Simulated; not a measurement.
I: the effect of functional

Crystal: I.

```
I
1.0
     3.63503   -2.39502    0.00000
     3.63503    2.39502    0.00000
     0.00000    0.00000    9.79344
I
4
Direct
  0.64930 0.35070 0.38440
  0.14930 0.85070 0.11560
  0.35070 0.64930 0.61560
  0.85070 0.14930 0.88440
```

Alike in all runs:

| Quantity | Value |
| --- | --- |
| Program | unnamed code |
| Task | band structure |
| Potentials or basis | all-electron LAPW, scalar-relativistic |
| Cutoff | 253 eV (chosen from the basis error) |
| Basis error allowed | 0.002 eV/atom |
| k mesh | 7 × 7 × 3 |
| Occupations | fermi-dirac, width 0.05 eV |
| Spin | no spin polarisation |

One run gave: gap on the mesh 1.24 eV; pressure -0.9 GPa; largest force 0.72 eV/Å. Which functional did it use?
A. r2SCAN
B. LDA
C. PBEsol

B.

```csv
functional,gap on the mesh (eV),pressure (GPa),largest force (eV/Å)
PBEsol,1.29,0.1,0.76
LDA,1.24,-0.9,0.72
r2SCAN,1.60,1.2,0.63
```

Caveats: spin-orbit coupling is left out, which moves the levels of the heavy elements.

A k mesh can miss the band edges.

Runs at the PBE level aren't shown here.

Wall-clock times with 4 atoms in the input: LDA band structure, 42 s; PBEsol band structure, 42 s; r2SCAN band structure, 47 s. They ran on 2 threads of Arm Neoverse V2. The times give a sense of scale, and aren't a controlled comparison. The hosts were shared with other jobs. The program was a development build.
